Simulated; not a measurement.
**Collinear states of NiAs2O6**

Method: DFT PBE+U, scalar-relativistic, plane waves, PAW.

```yaml
crystal:
  lattice:
    - [4.77613, 0.00000, 0.00000]
    - [-2.38806, 4.13625, 0.00000]
    - [0.00000, 0.00000, 4.42010]
  atoms:
    - { symbol: Ni, position: [0.00000, 0.00000, 0.00000] }
    - { symbol: As, position: [0.33333, 0.66667, 0.50000] }
    - { symbol: As, position: [0.66667, 0.33333, 0.50000] }
    - { symbol: O, position: [0.36123, 0.36123, 0.72796] }
    - { symbol: O, position: [0.63877, 0.00000, 0.72796] }
    - { symbol: O, position: [0.00000, 0.63877, 0.72796] }
    - { symbol: O, position: [0.36123, 0.00000, 0.27204] }
    - { symbol: O, position: [0.00000, 0.36123, 0.27204] }
    - { symbol: O, position: [0.63877, 0.63877, 0.27204] }
```

The plane-wave cutoff is 420 eV. The Γ-centred k-mesh is 6×6×6. The occupation rule is Gaussian smearing, 0.05 eV, the U_eff on Löwdin-orthogonalised atomic d orbitals is Ni 4 eV and the list of starting moments (μB, in atom order) is 2 0 0 0 0 0 0 0 0. The check for lower electronic states after the SCF is on.

All runs keep this geometry, which isn't relaxed for the lowest state (largest force there 0.328 eV/Å, pressure 9.6 GPa) and needn't be a stable compound; relaxing each order can shift differences of a few meV. Site moments are spin moments in atom-centred spheres that scale with the neighbour distance. The states are those that the runs reached from these starts; a lower one can exist. No antiferromagnetic start is among these.

Task: Order the starts by the energy of the state that they reach, lowest first.
A. no spin
B. ferromagnetic

Result: B (0.00 meV/atom), A (249 meV/atom).

```json
{"start": "no spin", "ends": "non-magnetic", "energy above lowest (meV/atom)": "249", "site moments (μB)": "none over 0.05", "gap on mesh (eV)": "metal", "P (GPa)": "9.2"}
{"start": "ferromagnetic", "ends": "ferromagnetic", "energy above lowest (meV/atom)": "0.00", "site moments (μB)": "Ni +1.71", "gap on mesh (eV)": "2.67", "P (GPa)": "9.6"}
```

Cost: 2 runs of about 1.1 core-minutes in all, on AMD EPYC 7B13 (Zen 3) (shared hosts).